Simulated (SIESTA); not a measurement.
Runs of SIESTA 5.4.2 on BiClO. It takes space group P4/nmm (No. 129, tetragonal). The conventional cell has a = 3.886 Å, b = 3.886 Å, c = 7.349 Å, α = 90.00°, β = 90.00°, γ = 90.00°. Around Bi (site symmetry 4mm) lie 4 O at 2.31 Å. Cl (site symmetry 4mm) has 5 Bi at 3.06 to 3.50 Å and 4 O at 3.24 Å and 4 Cl at 3.50 Å as nearest neighbours. Around O (site symmetry -4m2) lie 4 Bi at 2.31 Å. 

| task | level | potentials or basis | k mesh | gap on the mesh (eV) | pressure (GPa) | V0 of scaled cells (Å³/atom) | B0 (GPa) | largest force (eV/Å) |
| --- | --- | --- | --- | --- | --- | --- | --- | --- |
| band structure | BLYP | PseudoDojo 0.4 standard (PBE files), DZP (energy shift 0.003 Ry; two zetas on semicore shells) | 7 × 7 × 4 | (a) | 11.6 | - | - | 1.22 |
| equation of state | LDA | PseudoDojo 0.4 standard (LDA files), DZP (energy shift 0.003 Ry; two zetas on semicore shells) | 5 × 5 × 3 | - | - | 18.41 | 109 | - |
| band structure | PBEsol | PseudoDojo 0.4 standard (PBEsol files), DZP (energy shift 0.003 Ry; two zetas on semicore shells) | 7 × 7 × 4 | (d) | (c) | - | - | 0.71 |
| equation of state | PBEsol | PseudoDojo 0.4 standard (PBEsol files), DZP (energy shift 0.003 Ry; two zetas on semicore shells) | 7 × 7 × 4 | - | - | 18.93 | 101 | - |
| band structure | LDA | PseudoDojo 0.4 standard (LDA files), DZP (energy shift 0.003 Ry; two zetas on semicore shells) | 7 × 7 × 4 | (b) | -0.5 | - | - | 0.48 |
| equation of state | PBEsol | PseudoDojo 0.4 standard (PBEsol files), DZP (energy shift 0.003 Ry; two zetas on semicore shells) | 5 × 5 × 3 | - | - | 18.93 | 101 | - |

Alike in all rows: no spin polarisation; cell as given; smearing fermi-dirac 0.05 eV; grid cutoff 800 Ry; energy shift 0.003 Ry.

**Question.** Estimate the missing entries.

**Answer.** (a) 2.59; (b) 2.41; (c) 2.5; (d) 2.43.

Caveats: the basis of atomic orbitals isn't converged, which shifts pressures, moduli and gaps; spin-orbit coupling is left out, which as a rule narrows the gap of such compounds by several tenths of an eV (some runs); the cell was scaled at fixed shape and fractional positions, which overstates the stiffness of a crystal with free parameters, most of all of layers and chains (some runs); spin-orbit coupling is left out, which moves the levels of the heavy elements (some runs); the potentials were made for another functional, which shifts forces and pressure (some runs).

A k mesh can miss the band edges, and the runs leave out spin-orbit coupling on Bi.

Not every run made on this cell is shown here.

Wall time of the runs with 6 atoms in the input: BLYP band structure, 88 s; LDA band structure, 1.8 min; PBEsol band structure, 1.9 min; LDA equation of state, 14 min; PBEsol equation of state (2 runs), 11 to 38 min each. They ran on one thread of various AMD EPYC, Arm Neoverse and Intel Xeon processors. Each time covers all that its run computed. The hosts were shared with other jobs, which can slow a run.
